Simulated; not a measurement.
**Defect calculation, host ZnSe**

These are results of DFT PBE, scalar-relativistic, plane waves, PAW, not measurements. (420 eV cutoff, 2×2×2 k-mesh, shifted by half a step, Gaussian smearing of 0.01 eV, collinear spin in charge -1 alone)

Host crystal, relaxed:

```
CELL_PARAMETERS angstrom
0.00000 2.86588 2.86588
2.86588 0.00000 2.86588
2.86588 2.86588 0.00000
ATOMIC_POSITIONS crystal
Zn 0.00000 0.00000 0.00000
Se 0.75000 0.75000 0.75000
```

Supercell of 32 atoms, rows in host cell vectors: 1 -3 1; -3 1 1; 1 1 -3. Atoms relax at the host's cell, keeping the symmetry that the supercell leaves at the site. The cell is small, so energies carry finite-size errors of tenths of an eV. The host's Kohn–Sham gap is 1.15 eV. Atoms are taken from and returned to the elements' standard states. Charged cells are corrected for image charges with the computed static dielectric tensor (mean 10.8) and aligned with the host's potential at far atoms (alignment terms reach 0.80 eV; the program doubts the alignment in some charges, where it is up to 0.80 eV). No band-filling term is added, and the Fermi level counts from the host's valence band top.

The defect is an interstitial at (0.250, 0.250, 0.250) of the host cell.

```tsv
charge	E_f at the valence band top (eV)	over the neutral state (eV)	moment (μB)	largest move (Å)	atoms near the site
0	4.32	0.00	0.00	0.22	4 Zn at 2.51 Å, 6 Se at 3.08 Å
-1	5.25	0.93	1.00	0.26	4 Zn at 2.47 Å
-2	6.69	2.37	0.00	0.31	4 Zn at 2.42 Å
```

Among the charges computed the stable one is 0 at the valence band top, changing to -1 at 0.93 eV. In charge -2 the extra carrier would gain by moving to a band edge of the host, so it isn't bound in the gap. In charge 0, -1 the cell has partly filled bands: a level of the defect may be part filled, the carrier may sit in the host's bands, or levels may cross between the k points, so transitions that involve it are doubtful. Without the alignment that the program doubts, the level (0/-1) would lie at 1.30 eV, outside the gap, so these runs don't decide whether the defect changes charge there. Other sites of the defect weren't tried.

Problem. Which element is it? Judge by the nearest distance in charge 0 and covalent radii.
A. Zr
B. W
C. Se
D. Mo
E. Ba

Solution. C. The nearest neighbour is Zn at 2.51 Å, and the summed covalent radii with Zn are 3.37 Å for Ba, 2.76 Å for Mo, 2.42 Å for Se, 2.84 Å for W, 2.97 Å for Zr, so Se fits best. Bonds can miss such sums by a tenth of an ångström or more.

Timing: 6 of the runs behind this (inputs of 2 to 33 atoms) took 9.8 to 91 s of wall time each (median 29 s), on 1 to 4 threads of Intel Xeon Platinum 8488C (Sapphire Rapids) or Intel Xeon at 2.6 GHz (Ice Lake), where recorded. For example: PBE single point (32 atoms), 12 s on 4 threads; PBE relaxation (3 runs, 33 atoms), 45 to 91 s each on 4 threads. Launch command of the longest: `dft run input.yaml --threads 4 --pin off --max-ram 10240MiB --backend cpu --events-out ev --progress --plain --runs-dir out`. Each time covers all that its run computed. Some machines were shared with other jobs. The program was a development build.
